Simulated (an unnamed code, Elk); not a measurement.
## Where the states of CaS lie

```cif
data_structure
_symmetry_space_group_name_H-M 'Fm-3m'
_symmetry_Int_Tables_number 225
_cell_length_a 5.6860
_cell_length_b 5.6860
_cell_length_c 5.6860
_cell_angle_alpha 90.000
_cell_angle_beta 90.000
_cell_angle_gamma 90.000
_cell_volume 183.83
loop_
_atom_site_label
_atom_site_type_symbol
_atom_site_symmetry_multiplicity
_atom_site_Wyckoff_symbol
_atom_site_fract_x
_atom_site_fract_y
_atom_site_fract_z
_atom_site_occupancy
Ca1 Ca 4 a 0.00000 0.00000 0.00000 1
S1 S 4 b 0.50000 0.00000 0.00000 1
```

The runs use the primitive cell with vectors (0.000, 2.843, 2.843), (2.843, 0.000, 2.843), (2.843, 2.843, 0.000) Å, to which the k mesh refers.

The cell is COD entry 1011236, as deposited and not checked against the literature; nothing was relaxed. It is an old determination, and later ones may differ.

These are results of Elk 11.2.3 with local patches, DFT, PBE, all-electron APW+lo, Dirac cores, scalar-relativistic bands, not measurements.

Numerical set-up: a Γ-centred 8×8×8 k mesh, Fermi–Dirac smearing of 0.0272 eV, R·Kmax = 8 on the mean sphere radius, lmax = 10, no spin polarisation; local orbitals for empty d or f shells were added to the species files; the unnamed code's LAPW agrees with Elk's plain run of this crystal within 0.15 eV in the gap (where the two part, Elk's levels and gaps are left out).

States per eV and cell, averaged over 0.6 eV, from -3.3 to 3.5 eV, with energies (bin centres) from the valence-band top; empty bins are left out. The partial columns, the largest 5 alone, are parts inside the muffin-tin spheres by angular momentum, or the part between the spheres (interstitial), summed over atoms of an element.

```json
{"E (eV)": "-3.1", "total": "0.20", "S p": "0.08", "interstitial": "0.10", "Ca d": "0.00", "Ca p": "0.00", "Ca s": "0.01"}
{"E (eV)": "-2.5", "total": "1.99", "S p": "0.87", "interstitial": "0.98", "Ca d": "0.04", "Ca p": "0.03", "Ca s": "0.06"}
{"E (eV)": "-1.9", "total": "1.43", "S p": "0.66", "interstitial": "0.67", "Ca d": "0.04", "Ca p": "0.03", "Ca s": "0.02"}
{"E (eV)": "-1.4", "total": "3.49", "S p": "1.84", "interstitial": "1.39", "Ca d": "0.17", "Ca p": "0.06", "Ca s": "0.01"}
{"E (eV)": "-0.8", "total": "2.89", "S p": "1.62", "interstitial": "1.07", "Ca d": "0.14", "Ca p": "0.04", "Ca s": "0.00"}
{"E (eV)": "-0.2", "total": "0.37", "S p": "0.23", "interstitial": "0.13", "Ca d": "0.01", "Ca p": "0.00", "Ca s": "0.00"}
{"E (eV)": "2.7", "total": "0.14", "S p": "0.00", "interstitial": "0.08", "Ca d": "0.05", "Ca p": "0.00", "Ca s": "0.00"}
{"E (eV)": "3.3", "total": "0.46", "S p": "0.02", "interstitial": "0.25", "Ca d": "0.16", "Ca p": "0.00", "Ca s": "0.00"}
```

Q: Which of the resolved shells contributes most in the top eV of the valence band?

A: S p, with 57 % of all states there; Ca d follows with 5 %.

Wall time of the runs with 2 atoms in the input: unnamed code, 6.9 s on one thread of Intel Xeon Platinum 8488C (Sapphire Rapids). The hosts were shared with other jobs. The unnamed code was a development build.
